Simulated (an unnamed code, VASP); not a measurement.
Two plane-wave programs on LiNbO2

INCAR

```
ALGO = Normal ; EDIFF = 1E-6
ENCUT = 520 ; GGA = PE
ISIF = 2 ; ISMEAR = 0
LASPH = T ; LCHARG = F
LREAL = F ; LWAVE = F
NBANDS = 38 ; NELM = 100
PREC = Accurate ; SIGMA = 0.1
```

Contents of KPOINTS:

```
k-points
0
Gamma
  6 6 2
```

The input POSCAR:

```
LiNbO2
1.0
    2.9217846400      0.0000000000      0.0000000000
   -1.4608923200      2.5303397200      0.0000000000
    0.0000000000      0.0000000000     10.4510345500
Li Nb O
2 2 4
Direct
    0.0000000000      0.0000000000      0.0000000000
    0.0000000000      0.0000000000      0.5000000000
    0.3333333400      0.6666666900      0.7500000000
    0.6666666900      0.3333333400      0.2500000000
    0.3333333400      0.6666666900      0.1218265900
    0.3333333400      0.6666666900      0.3781734100
    0.6666666900      0.3333333400      0.6218265900
    0.6666666900      0.3333333400      0.8781734100
```

Input for the unnamed code:

```yaml
crystal:
  lattice:
    - [2.92178464, 0.0, 0.0]
    - [-1.46089232, 2.53033972, 0.0]
    - [0.0, 0.0, 10.45103455]
  atoms:
    - { symbol: Li, position: [0.0, 0.0, 0.0] }
    - { symbol: Li, position: [0.0, 0.0, 0.5] }
    - { symbol: Nb, position: [0.33333334, 0.66666669, 0.75] }
    - { symbol: Nb, position: [0.66666669, 0.33333334, 0.25] }
    - { symbol: O, position: [0.33333334, 0.66666669, 0.12182659] }
    - { symbol: O, position: [0.33333334, 0.66666669, 0.37817341] }
    - { symbol: O, position: [0.66666669, 0.33333334, 0.62182659] }
    - { symbol: O, position: [0.66666669, 0.33333334, 0.87817341] }
basis:
  ecutwfc: 420
kpoints:
  mp_grid: { grid: [6, 6, 2] }
hamiltonian:
  xc: pbe
scf:
  occupations: { method: gaussian, width: 0.1 }
  lower_state_search: "off"
output:
  forces: true
  stress: true
  eigenvalues: true
```

Alike in both runs: task single point; functional PBE; k mesh 6 × 6 × 2; occupations gaussian, width 0.1 eV; no spin polarisation.

```csv
,VASP,unnamed code
version,VASP 6.6.1,unnamed code
potentials or method,"VASP PAW PBE potentials, release 64 (Li_sv, Nb_sv, O)","scalar-relativistic, plane waves, PAW"
plane-wave cutoff (eV),520,420
valence electrons in the cell,56,56
```

```tsv
	VASP	unnamed code	unnamed code less VASP
gap on the k mesh at the Fermi level (eV)	1.61	1.62	+0.001
least direct gap on the mesh (eV)	1.61	1.62	+0.001
rms of the force components (eV/Å)	0.129	0.128	-0.0010
```

Atom by atom the forces differ by 0.001 eV/Å (rms over components). With one functional, cell and mesh, what is left measures potentials, basis and numerics.

 A k mesh can miss the band edges. Expect the measured gap to be larger: semilocal functionals such as PBE lack the derivative discontinuity.

Cost of the runs:

- unnamed code: 4.4 s of wall time on 1 thread of an Intel Xeon Platinum 8488C (Sapphire Rapids), started by `dft run input.yaml --threads 1 --pin off --max-ram 2048MiB --backend cpu --events-out ev --progress --plain --runs-dir out`.

Each time is that of a single run on a host shared with other jobs, which can slow it. A time includes anything else that the run computed. The unnamed code was a development build. These times show the scale of the cost.
